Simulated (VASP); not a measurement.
Sr3SnO:

```
CELL_PARAMETERS angstrom
5.12000 0.00000 0.00000
0.00000 5.12000 0.00000
0.00000 0.00000 5.12000
ATOMIC_POSITIONS crystal
Sn 0.00000 0.00000 0.00000
Sr 0.50000 0.50000 0.00000
Sr 0.50000 0.00000 0.50000
Sr 0.00000 0.50000 0.50000
O 0.50000 0.50000 0.50000
```

Program: VASP 6.6.1. Alike in all runs: potentials or basis VASP PAW PBE potentials, release 64 (Sn_d, Sr_sv, O); cell as given; cutoff (eV) 520.

Question: Order these runs on this cell by their pressure, lowest first.
A. level RPBE; spin off; k mesh 5 × 5 × 5; smearing fermi-dirac 0.05 eV
B. level PBEsol; spin SOC, no magnetisation; k mesh 4 × 4 × 4; smearing fermi-dirac 0.05 eV
C. level PBE; spin off; k mesh 5 × 5 × 5; smearing gaussian 0.015 eV

Answer: B (-0.6 GPa), C (1.6 GPa), A (3.5 GPa).

Caveats: the PAW data sets were made with another functional, which shifts forces and pressure a little (some runs).

Time and hardware: 3 timed runs behind this (inputs of 5 atoms) took 38 s to 14 min of wall time each, on one MPI rank of AMD EPYC 9R45 (Zen 5) or Intel Xeon Platinum 8259CL (Skylake/Cascade Lake). The hosts were shared, so the times are rough.
